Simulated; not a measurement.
**WS2 (P6_3/mmc): relaxation of cell and ions in Python**

A script is to give a relaxation of cell and ions; the system is WS2 (P6_3/mmc).

The COD entry's cell or inner coordinates are ideal or old and differ from later refinements, so a difference from it is no clean test against experiment.

Program: an electronic-structure code, driven from Python. Level of theory: DFT PBE, plane waves, PAW. These are calculated values, not measurements.

**What was measured.**

“Random anion distribution in MSxSe2−x (M = Mo, W) crystals and nanosheets”, 2018, pmc:9078701 quotes, for a bulk crystal of WS2: lattice constant a 3.1532 ± 0.0004 Å; lattice constant c 12.323 ± 0.005 Å.

The runs below are set against these values where they give the same quantity.

### 1 Starting point

Symmetry: P6_3/mmc, No. 194, hexagonal system. Conventional cell: a = 3.180 Å, b = 3.180 Å, c = 12.500 Å, α = 90.00°, β = 90.00°, γ = 120.00°. W (site symmetry -6m2) is surrounded by 6 S at 2.41 Å. S (site symmetry 3m) has 3 W at 2.41 Å as nearest neighbours.

The script holds or builds the structure itself.

### 2 The code

vcrelax_ws2.py

```python
"""Cell relaxation of WS2."""

import json

import dft as az
from ase import Atoms
from ase.data import atomic_numbers
from ase.neighborlist import neighbor_list
import matplotlib.pyplot as plt
import numpy as np
from pymatgen.core import Lattice, Structure
from pymatgen.io.ase import AseAtomsAdaptor
import spglib

def edges_and_angles(cell):
    cell = np.asarray(cell)
    a, b, c = np.linalg.norm(cell, axis=1)
    cosines = cell[1] @ cell[2] / (b * c), cell[0] @ cell[2] / (a * c), cell[0] @ cell[1] / (a * b)
    return (a, b, c, *np.degrees(np.arccos(cosines)))


def main() -> None:
    pmg_structure = Structure(
        Lattice([(3.18, 0.0, 0.0), (-1.59, 2.753961, 0.0), (0.0, 0.0, 12.5)]),
        ["W", "W", "S", "S", "S", "S"],
        [
            (1 / 3, 2 / 3, 0.25),
            (2 / 3, 1 / 3, 0.75),
            (1 / 3, 2 / 3, 0.625),
            (2 / 3, 1 / 3, 0.125),
            (1 / 3, 2 / 3, 0.875),
            (2 / 3, 1 / 3, 0.375),
        ],
    )
    crystal = az.Crystal.from_ase(AseAtomsAdaptor.get_atoms(pmg_structure))

    # every cell quantity that the symmetry leaves free
    setup = (
        crystal.calculation()
        .functional("PBE")
        .pseudopotentials("paw")
        .kpoints(mesh=(9, 9, 2))
        .occupations("Fermi-Dirac", width=0.05)
        .scf(tolerance=1e-10)
        .relax(max_steps=60, cell=True)
    )
    result = setup.run(threads=1, events_out="events.ndjson")
    with open("events.ndjson") as stream:
        events = [json.loads(line) for line in stream]
    steps = [e["data"] for e in events if e["event"] == "relax_step"]
    data = result.report
    for s in steps:
        flag = "" if s["accepted"] else "  (rejected)"
        print("step %2d  E = %.5f eV  largest force component = %.4f eV/A%s" % (s["step"], s["lagrangian_ev"], s["allowed_force_max_ev_ang"], flag))

    first, last = steps[0], steps[-1]
    symbols = [site.symbol for site in result.lattice.sites]
    print(f"energy gained {first['lagrangian_ev'] - last['lagrangian_ev']:.4f} eV in {len(steps) - 1} steps")
    for label, vectors in (("before", first["cell_ang"]), ("after", result.lattice.cell_ang)):
        print(label, "a b c (A) {:.4f} {:.4f} {:.4f}  angles {:.2f} {:.2f} {:.2f}".format(*edges_and_angles(vectors)), f" V = {abs(np.linalg.det(vectors)):.3f} A^3")
    print("final stress xx yy zz (GPa, compression positive):", np.round(np.diag(data["stress_gpa"]), 3) + 0.0)

    print("relaxed fractional positions")
    for site in result.lattice.sites:
        print(f"  {site.symbol:2s}", " ".join(f"{v % 1:8.5f}" for v in np.round(site.position_frac, 5)))

    fig, (top, bottom) = plt.subplots(2, 1, sharex=True, figsize=(4.5, 4))
    top.plot([s["lagrangian_ev"] - last["lagrangian_ev"] for s in steps], "o-")
    top.set_ylabel("E - E(final) (eV)")
    bottom.semilogy([max(s["allowed_force_max_ev_ang"], 1e-6) for s in steps], "s-")
    bottom.set(xlabel="step", ylabel="largest force (eV/A)")
    fig.tight_layout()
    fig.savefig("relax.png", dpi=100)

    fractions = [site.position_frac for site in result.lattice.sites]
    numbers = [atomic_numbers[s] for s in symbols]
    for tolerance in (1e-3, 1e-2, 1e-1):
        print(f"space group at {tolerance} A:", spglib.get_spacegroup((result.lattice.cell_ang, fractions, numbers), symprec=tolerance))

    final = Atoms(symbols, positions=last["positions_ang"], cell=result.lattice.cell_ang, pbc=True)
    i, j, d = neighbor_list("ijd", final, 4.5)
    print("neighbours within 1.2 times the shortest distance of each atom (A)")
    for atom in range(len(final)):
        near = [m for m in np.argsort(d) if i[m] == atom]
        shell = [m for m in near if d[m] < 1.2 * d[near[0]]]
        print(f"{symbols[atom]}{atom} ({len(shell)}):", ", ".join(f"{symbols[j[m]]} {d[m]:.3f}" for m in shell))

    energy = data["free_energy_ev"]
    print("F of the WS2 cell: {:.6f} eV = {:.6f} Ry = {:.6f} Ha".format(energy, energy / 13.605693, energy / 27.211386))
    print("Fermi level {:.4f} eV, {} k-points, {} symmetry operations".format(data["fermi_energy_ev"], data["n_kpoints"], data["n_symmetry_ops"]))

    used = data["setup"]
    print("cutoffs (eV):", used["ecut_ev"], used["ecutrho_ev"], " FFT grid:", used["fft_dense"])
    print("cell volume {:.3f} A^3, {} symmetry operations".format(used["cell_volume_ang3"], used["n_sym_ops"]))


if __name__ == "__main__":
    main()
```

### 3 Running it

The run is started by

```bash
$ python vcrelax_ws2.py
```

Output:

```text
DeckWarning: basis.ecutwfc = 420 eV, auto-derived from the records' recommended cutoffs: set by W (normal level)
step  1  E = -24382.79972 eV  largest force component = 0.1299 eV/A
step  2  E = -24382.84874 eV  largest force component = 0.1062 eV/A
step  3  E = -24382.86785 eV  largest force component = 0.0352 eV/A
step  4  E = -24382.87254 eV  largest force component = 0.0210 eV/A
step  5  E = -24382.87412 eV  largest force component = 0.0175 eV/A
step  6  E = -24382.87419 eV  largest force component = 0.0176 eV/A
step  7  E = -24382.87423 eV  largest force component = 0.0007 eV/A
step  8  E = -24382.88007 eV  largest force component = 0.0014 eV/A
step  9  E = -24382.88118 eV  largest force component = 0.0072 eV/A
step 10  E = -24382.88163 eV  largest force component = 0.0237 eV/A
step 11  E = -24382.88167 eV  largest force component = 0.0010 eV/A
step 12  E = -24382.88155 eV  largest force component = 0.0024 eV/A
step 13  E = -24382.88262 eV  largest force component = 0.0022 eV/A
energy gained 0.0829 eV in 12 steps
before a b c (A) 3.1800 3.1800 12.5000  angles 90.00 90.00 120.00  V = 109.470 A^3
after a b c (A) 3.1879 3.1879 14.8366  angles 90.00 90.00 120.00  V = 130.580 A^3
final stress xx yy zz (GPa, compression positive): [-0.008 -0.008  0.024]
relaxed fractional positions
  W   0.33333  0.66667  0.25000
  W   0.66667  0.33333  0.75000
  S   0.33333  0.66667  0.64412
  S   0.66667  0.33333  0.14412
  S   0.33333  0.66667  0.85588
  S   0.66667  0.33333  0.35588
space group at 0.001 A: P6_3/mmc (194)
space group at 0.01 A: P6_3/mmc (194)
space group at 0.1 A: P6_3/mmc (194)
neighbours within 1.2 times the shortest distance of each atom (A)
W0 (6): S 2.420, S 2.420, S 2.420, S 2.420, S 2.420, S 2.420
W1 (6): S 2.420, S 2.420, S 2.420, S 2.420, S 2.420, S 2.420
S2 (3): W 2.420, W 2.420, W 2.420
S3 (3): W 2.420, W 2.420, W 2.420
S4 (3): W 2.420, W 2.420, W 2.420
S5 (3): W 2.420, W 2.420, W 2.420
F of the WS2 cell: -24382.882619 eV = -1792.108834 Ry = -896.054417 Ha
Fermi level 8.9399 eV, 24 k-points, 24 symmetry operations
cutoffs (eV): 420.0 1680.0  FFT grid: [24, 24, 100]
cell volume 130.580 A^3, 24 symmetry operations
```

(Warnings from the package without file and line.)

Run time: 67 s. Hardware: 1 thread of Arm Neoverse V1, shared host; peak memory 0.57 GiB.

### 4 Size and end state of the run

The report of the run holds:

| item | value |
| --- | --- |
| SCF cycles in all | 104 |
| k-points solved | 24 |
| plane waves | 2581 |
| bands | 32 |
| valence electrons | 52 |
| free energy (eV) | -24382.88262 |
| Fermi level (eV) | 8.940 |
| lowest empty less highest filled level on the mesh, by band count (eV) | 1.623 |
| pressure (GPa; positive when compressed) | 0.00 |

### 5 Path of the relaxation

The steps of the relaxation:

```csv
step,E - E(step 1) (eV/cell),largest force component (eV/Å),pressure (GPa),volume (Å³)
1,0.0000,0.1299,2.28,109.47
2,-0.0490,0.1062,-0.02,116.62
3,-0.0681,0.0352,0.45,118.92
4,-0.0728,0.0210,0.37,121.30
5,-0.0744,0.0175,-0.06,123.39
6,-0.0745,0.0176,0.08,124.50
7,-0.0745,0.0007,0.00,124.43
8,-0.0804,0.0014,0.05,124.43
9,-0.0815,0.0072,0.05,126.38
10,-0.0819,0.0237,0.12,129.08
11,-0.0819,0.0010,0.00,129.58
12,-0.0818,0.0024,0.01,130.58
13,-0.0829,0.0022,0.00,130.58
```

Step 1 is the start. Steps 8, 13 each repeat the geometry before them on a plane-wave basis chosen anew, so the energy can jump there without any move.

|  | before | after | change |
| --- | --- | --- | --- |
| a (Å) | 3.180 | 3.188 | +0.2 % |
| b (Å) | 3.180 | 3.188 | +0.2 % |
| c (Å) | 12.500 | 14.837 | +18.7 % |
| volume (Å³/atom) | 18.24 | 21.76 | +19.3 % |
| shortest distance (Å) | 2.411 | 2.420 | +0.4 % |
| space group (0.01 Å) | P6_3/mmc | P6_3/mmc | same |

The end holds layers, chains or molecules that no bond joins, and this functional has no dispersion term, so the space between them comes out too large.

The run keeps the 24 symmetry operations of the start, so it could not have lowered the symmetry.

### 6 The same input on the command line

Run from a file, the same calculation prints its log.

input.yaml

```yaml
crystal:
  lattice:
    - [3.18, 0.0, 0.0]
    - [-1.59, 2.753961, 0.0]
    - [0.0, 0.0, 12.5]
  atoms:
    - { symbol: W, position: [0.3333333333333, 0.6666666666667, 0.25] }
    - { symbol: W, position: [0.6666666666667, 0.3333333333333, 0.75] }
    - { symbol: S, position: [0.3333333333333, 0.6666666666667, 0.625] }
    - { symbol: S, position: [0.6666666666667, 0.3333333333333, 0.125] }
    - { symbol: S, position: [0.3333333333333, 0.6666666666667, 0.875] }
    - { symbol: S, position: [0.6666666666667, 0.3333333333333, 0.375] }
kpoints:
  mp_grid: { grid: [9, 9, 2] }
hamiltonian:
  xc: pbe
  pseudopotentials: { kind: paw }
scf:
  convergence: { dr2_threshold: 1.0e-10 }
  occupations: { method: fermi_dirac, width: 0.05 }
relax:
  max_steps: 60
  cell: {}
```

The run is started by

```bash
$ dft run input.yaml --threads 1 --pin off --max-ram 3072MiB --backend cpu --events-out ev --progress --plain --runs-dir out
```

Output, shortened:

```text
Warning: RAYON_NUM_THREADS=1 ignored (pool sized by the plan → 1); use --threads N
[...]
Pseudopotentials: kind: paw
Pseudopotential: W, paw, valence charge 14, recommended cutoff 420 eV (normal), W.paw
Pseudopotential: S, paw, valence charge 6, recommended cutoff 420 eV (normal), S.paw
Functional definition: PBE
[...]
Crystal: 6 atoms, lattice volume = 109.470 Å³
Basis set: ecut = 420 eV, 2129 PW (Γ), exchange–correlation on 48×48×180 points (8 copies of the dense FFT grid, shifted against one another)
Bands: 32, of which v1, the nominal top of the filled ones, is band 26 counted from 1 (25 counted from 0)
Symmetry: 24 space group operations
Space group: P63/mmc (ITA 194), of the structure as read, at distance tolerance 4.8e-5 Å
k-points: 24 of 162
[...]
SCF iter   1: F=—  HF=-24382.790534 eV  |F-HF|=—  |Δ(HF+E_count)|=         —  Δρ=5.08e-3  dr2=1.59e-2  ethr=1.77e-3  ⟨swp⟩=6.1  Hψ=3558  notcnv=0
[...]
       -0.000000      -0.008106       0.000000
        0.000000       0.000000       0.023738
  P = ⅓ Tr σ = 0.0025 GPa (0.025 kbar)
--- Relaxed structure (11 steps of the walk, 11 accepted, 2 SCFs on fresh bases) ---
  F+E_penalty+E_count = -24382.88261947 eV   max|allowed force component| = 2.195e-3 eV/Å   (the final SCF, on the basis selected at the relaxed cell)
  cell:  # Å, volume = 130.5801 Å³
    - [3.1879082638356673, 0.0, 0.0]
    - [-1.5939541319178336, 2.760809541416032, 0.0]
    - [0.0, 0.0, 14.836614456421543]
  atoms:
    - { symbol: W, position: [0.33333333333333337, 0.6666666666666667, 0.25000000000000006] }
    - { symbol: W, position: [0.6666666666666667, 0.33333333333333337, 0.7500000000000001] }
    - { symbol: S, position: [0.33333333333333337, 0.6666666666666667, 0.6441167206689736] }
    - { symbol: S, position: [0.6666666666666667, 0.33333333333333337, 0.14411672066897355] }
    - { symbol: S, position: [0.33333333333333337, 0.6666666666666667, 0.8558832793310268] }
    - { symbol: S, position: [0.6666666666666667, 0.33333333333333337, 0.3558832793310264] }
```

Run time: 64 s. Hardware: 1 thread of Arm Neoverse V1, shared host; peak memory 0.41 GiB.

Script and command line differ by 0.000 meV in the energy.

### 7 Outcome

| quantity | value |
| --- | --- |
| free energy | -24382.8826 eV (-4063.8138 eV/atom) |
| moves of the relaxation | 10 |
| energy gained (ahead of the last change of basis) | 13.6 meV/atom |
| last largest force component | 0.0022 eV/Å |
| relaxed conventional cell | a = 3.188 Å, b = 3.188 Å, c = 14.837 Å, α = 90.00°, β = 90.00°, γ = 120.00° |
| space group at the end | P6_3/mmc |

**Reading.** Against the measured lattice constant a of WS2, 3.1532 Å (quoted in “Random anion distribution in MSxSe2−x (M = Mo, W) crystals and nanosheets”, 2018, pmc:9078701), the calculated 3.188 Å is off by +1.1 %. A measured lattice constant c of WS2 is 12.323 Å (quoted in “Random anion distribution in MSxSe2−x (M = Mo, W) crystals and nanosheets”, 2018, pmc:9078701); the calculated 14.837 Å misses it by +20.4 %. So large a difference can come from the functional (as between layers that it hardly binds), but also from another choice of axes, another phase or a misread value. 2 values of this kind are on record (12.32 to 12.323 Å); this one was drawn at random among those near their median, those with a stated uncertainty first. That is the cell relaxed with PBE, without thermal expansion or zero-point motion. This level has no dispersion term, which layered crystals need along their stacking axis. The volume grew by 19.3 % over 10 moves, and the space group stayed P6_3/mmc. Caveats:
- Spin is left out of this run.
- Only differences from the Fermi energy are physical; the zero of the scale is a convention.
- Energies along a relaxation are free energies. Rows at an unchanged volume are solved on a plane-wave basis chosen afresh for that cell, so the energy jumps there and such rows are no steps of the walk.
- Of the deposited cell: the entry's cell lengths or inner coordinates differ somewhat from later room-temperature determinations.
- The structure is layered, and without a dispersion term the spacing of the layers is poorly determined.
- An opening on this mesh may only mean that it misses a point where bands touch.
- Spin-orbit coupling, which matters for elements this heavy, is left out.
